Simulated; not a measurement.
The system is LaP2Ru2.

```xyz
5
Lattice="-2.0127 2.0127 5.4756 2.0127 -2.0127 5.4756 2.0127 2.0127 -5.4756" Properties=species:S:1:pos:R:3 pbc="T T T"
La    0.0000    0.0000    0.0000
Ru    2.0127    0.0000    2.7378
Ru    0.0000    2.0127    2.7378
P     0.0000    0.0000    3.8867
P     0.0000    0.0000    7.0645
```

The cell is a database's computed one.

Base run:

| Quantity | Value |
| --- | --- |
| Program | unnamed code |
| Functional | LDA |
| Potentials or basis | built-in PAW |
| Cutoff | 420 eV |
| Density cutoff | 1680 eV |
| k mesh | 9 × 9 × 9 |
| Occupations | fermi-dirac, width 0.05 eV |
| Spin | no spin polarisation |

Its results: band gap on the k mesh none (metal or under the smearing width); pressure -6.4 GPa; largest force 0.075 eV/Å.

Task: The run is repeated on the same cell with these changes: functional from LDA to r2SCAN; cutoff from 420 eV to 500 eV; density cutoff from 1680 eV to 2000 eV. What comes out?

Result: Band gap on the k mesh none (metal or under the smearing width); pressure 0.1 GPa; largest force 0.018 eV/Å.

Caveats: the PAW data sets come from PBE, with cores solved anew for the run's functional, which leaves a small shift of forces and pressure; the magnetic or orbital state may not be the lowest (some runs).

Not every run made on this cell is shown here.

Wall-clock times with 5 atoms in the input: r2SCAN band structure, 19 s on 2 threads of Intel Xeon 6975P-C (Granite Rapids); LDA band structure, 31 s on one thread of Intel Xeon at 2.3 GHz. The times give a sense of scale, and aren't a controlled comparison. The hosts were shared, so the times are rough. The program was a development build.
